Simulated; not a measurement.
**CuNi: equation of state with PBE**

Crystal: CuNi.

```
Cu Ni
1.0
     2.47156    0.00000    0.00000
    -1.23578    2.14044    0.00000
     0.00000    0.00000    4.09997
Cu Ni
1 1
Direct
  0.00000 0.00000 0.50000
  0.66667 0.33333 0.00000
```

The cell comes from a database or a generator and needn't be the stable form of this composition.

```
Program             : unnamed code
Task                : equation of state
Functional          : PBE
Potentials or basis : all-electron LAPW, scalar-relativistic
Basis error allowed : 0.0005 eV/atom
k mesh              : 12 × 12 × 7
Occupations         : fermi-dirac, width 0.05 eV
Spin                : collinear spin, ferromagnetic start
Starting moments    : [0.6, 1.0] μB
```

```
Equilibrium volume                        : 11.34 Å³/atom
Bulk modulus at fixed shape and positions : 171 GPa
Pressure derivative of the bulk modulus   : 4.9
```

Energy against volume, from the lowest point:
| volume (Å³/atom) | energy (meV/atom) |
| --- | --- |
| 10.194 | 75.59 |
| 10.411 | 47.54 |
| 10.628 | 26.69 |
| 10.845 | 12.27 |
| 11.062 | 3.58 |
| 11.279 | 0.00 |
| 11.496 | 0.99 |

All runs of the series together: 5.9 min on 2 threads of Arm Neoverse V2, on a shared host.

Caveat: the cell was scaled at fixed shape and fractional positions, which overstates the stiffness of a crystal with free parameters, most of all of layers and chains; the starting moments weren't kept.
